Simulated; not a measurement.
**Varying the input for CaZn**

All trials start from this input:

```yaml
crystal:
  lattice:
    - [0.0, 3.088715, 3.088715]
    - [3.088715, 0.0, 3.088715]
    - [3.088715, 3.088715, 0.0]
  atoms:
    - { symbol: Ca, position: [0.0, 0.0, 0.0] }
    - { symbol: Zn, position: [0.5, 0.5, 0.5] }
basis:
  ecutwfc: 420
kpoints:
  mp_grid: { grid: [4, 4, 4] }
hamiltonian:
  xc: pbe
scf:
  occupations: { method: gaussian, width: 0.1 }
output:
  forces: true
  stress: true
  eigenvalues: true
```

Command:

```bash
dft run input.yaml --threads 1 --pin off --max-ram 1331MiB --backend cpu --events-out ev --progress --plain --runs-dir out
```

The run converges in 7 SCF iterations on 8 irreducible k-points: pressure -0.22 GPa, no gap.

The inputs are trials, many of them unsound on purpose. Their numbers show the effect of the settings and aren't properties of the material. Each trial's input is given as a difference from the reference's; energies are extrapolated to zero smearing where there is one, and pressure is positive in compression. Charged cells sit in a uniform background, and their pressures hang on that convention.

Problem. Trial 1 (atoms moved):

```diff
 crystal:
   atoms:
-    - { symbol: Ca, position: [0.0, 0.0, 0.0] }
-    - { symbol: Zn, position: [0.5, 0.5, 0.5] }
+    - { symbol: Ca, position: [-0.0010357345, 0.0036367838, -0.013817343] }
+    - { symbol: Zn, position: [0.5068507933, 0.499074899, 0.4895756397] }
+  symmetry: { detect: false }
 basis:
-  ecutwfc: 420
+  ecutwfc: 630
 kpoints:
-  mp_grid: { grid: [4, 4, 4] }
+  mp_grid: { kspacing: 0.99 }
 hamiltonian:
-  xc: pbe
+  xc: pw92
 scf:
-  occupations: { method: gaussian, width: 0.1 }
+  occupations: { method: methfessel_paxton, width: "0.02 Ry" }
 output:
+  populations: true
```

How does this run end?

Solution. The run converges in 6 SCF iterations on 8 irreducible k-points: pressure -4.26 GPa, largest force 0.091 eV/Å, no gap.

Problem. Trial 2:

```diff
 basis:
-  ecutwfc: 420
+  ecutrho_ratio: 6
 kpoints:
-  mp_grid: { grid: [4, 4, 4] }
+  mp_grid: { grid: [2, 2, 2], shift: [0.5, 0.5, 0] }
 hamiltonian:
+  dispersion: ts
 scf:
-  occupations: { method: gaussian, width: 0.1 }
+  occupations: { method: gaussian, width: "0.02 Ry" }
+  eigensolver: { kind: ppcg }
+  convergence: { dr2_threshold: "1e-10 eV" }
+  max_iter: 73
 output:
+  polarization: {}
```

What happens?

Solution. The program refuses the input:

```text
Error: YAML parse error: error: line 15 column 15: hamiltonian.dispersion: `ts` is not `none`, `rvv10`, `d3bj`, `d3bjatm`, `d4` or a map `{method: …, s8: …, a1: …, a2_bohr: …}` (numbers without units, a2 in bohr) or `{method: …, functional: …}`
```

Next try, with these keys changed back:

```diff
 hamiltonian:
-  dispersion: ts
```

The program refuses the input:

```text
Error: YAML parse error: error: line 17 column 24: unknown variant `ppcg`, expected one of auto, dense, davidson, support_functions
```

Next try, with these keys changed back:

```diff
 scf:
-  eigensolver: { kind: ppcg }
```

The program refuses the input:

```text
Error: output.polarization with scf.occupations: <smearing|tetrahedron|explicit> — the Berry phase is that of a manifold of filled bands, the same in number at every k-point — a smearing, tetrahedron or explicit fill defines no such manifold; use scf.occupations.method: fixed on an insulating deck
```

Next try, with these keys changed back:

```diff
 scf:
-  occupations: { method: gaussian, width: "0.02 Ry" }
+  occupations: { method: gaussian, width: 0.1 }
```

The message stays the same; the change is kept.

Next try, with these keys changed back:

```diff
 kpoints:
-  mp_grid: { grid: [2, 2, 2], shift: [0.5, 0.5, 0] }
+  mp_grid: { grid: [4, 4, 4] }
```

The message stays the same; the change is kept.

Problem. Trial 3:

```diff
 scf:
-  occupations: { method: gaussian, width: 0.1 }
+  occupations: { method: fermi_dirac, width: "600 K" }
+accuracy: medium
```

What does the program give?

Solution. The run converges in 6 SCF iterations on 8 irreducible k-points: energy 1.09 meV per atom below the reference, pressure -0.21 GPa, no gap.

Problem. Trial 4:

```diff
 basis:
-  ecutwfc: 420
+  ecutwfc: "30 Ry"
+accuracy: low
+magnetization:
+  spin_polarized: true
+  initial_magnetization: 6.0
```

What does the program give?

Solution. The run converges in 16 SCF iterations on 8 irreducible k-points: energy 1.89 meV per atom below the reference, pressure -0.22 GPa, no gap, cell moment 0.25 μB. It warns that the cutoff lies under the recommended one, 420 eV for these potentials; that the starting moments were lost.

Problem. Trial 5:

```diff
 crystal:
   atoms:
-    - { symbol: Ca, position: [0.0, 0.0, 0.0] }
+    - { symbol: Ca, position: [0.0, 0.0, 0.0], spin: 1.0 }
 hamiltonian:
-  xc: pbe
+  xc: blyp
 scf:
+  lower_state_search: "off"
 output:
+  populations: true
+magnetization:
+  spin_polarized: true
+  magnetic_field: 300
```

What happens?

Solution. The run converges in 14 SCF iterations on 8 irreducible k-points: pressure 0.82 GPa, no gap, cell moment 0.26 μB (in the typed magnetic field).

Problem. Trial 6:

```diff
 crystal:
   atoms:
-    - { symbol: Ca, position: [0.0, 0.0, 0.0] }
-    - { symbol: Zn, position: [0.5, 0.5, 0.5] }
+    - { symbol: Ca, position: [0.712, 0.972, 0.919] }
+    - { symbol: Zn, position: [1.212, 1.472, 1.419] }
+total_charge: 0.25
 basis:
-  ecutwfc: 420
+  ecutwfc: high
+  ecutrho_ratio: 3
 hamiltonian:
+  hubbard: { sites: [{ species: Zn, l: d, u_eff: 3.5 }], projectors: atomic }
 scf:
+  mixing: { algorithm: anderson, preconditioner: none }
+  initial_density: { chi_scale: 0, normalization: atom }
+  max_iter: 78
 output:
+  dos: {}
+magnetization:
+  spin_polarized: true
+  initial_magnetization: 0.0
```

What does the program give?

Solution. The program refuses the input:

```text
Error: YAML parse error: error: line 11 column 12: expected `<number> [<unit>]`, got `high`
```

Problem. Trial 7:

```diff
 hamiltonian:
-  xc: pbe
+  xc: blyp
 scf:
-  occupations: { method: gaussian, width: 0.1 }
+  occupations: { method: fermi_dirac, width: 0.015 }
+  mixing: { algorithm: broyden, beta: 0.18 }
+  max_iter: 95
```

What does the program give?

Solution. The run converges in 9 SCF iterations on 8 irreducible k-points: pressure 0.77 GPa, no gap.

Problem. Trial 8 (atoms moved):

```diff
 crystal:
   atoms:
-    - { symbol: Ca, position: [0.0, 0.0, 0.0] }
-    - { symbol: Zn, position: [0.5, 0.5, 0.5] }
+    - { symbol: Ca, position: [-0.0251726538, 0.0105555522, 0.014075132] }
+    - { symbol: Zn, position: [0.4956650952, 0.5027973141, 0.4496894243], spin: 0.5 }
 kpoints:
-  mp_grid: { grid: [4, 4, 4] }
+  mp_grid: { grid: [1, 1, 1] }
+  band_path: { path: [[0, 0, 0], [0.5, 0, 0], [0.5, 0.5, 0.5]], npoints: 8 }
 scf:
+  lower_state_search: "off"
+  max_iter: 100
 output:
+  populations: true
+magnetization:
+  spin_polarized: true
```

How does this run end?

Solution. The run converges in 16 SCF iterations on 1 irreducible k-point: energy 1.43 eV per atom above the reference, pressure -1.22 GPa, largest force 2.755 eV/Å, no gap, cell moment 2.00 μB.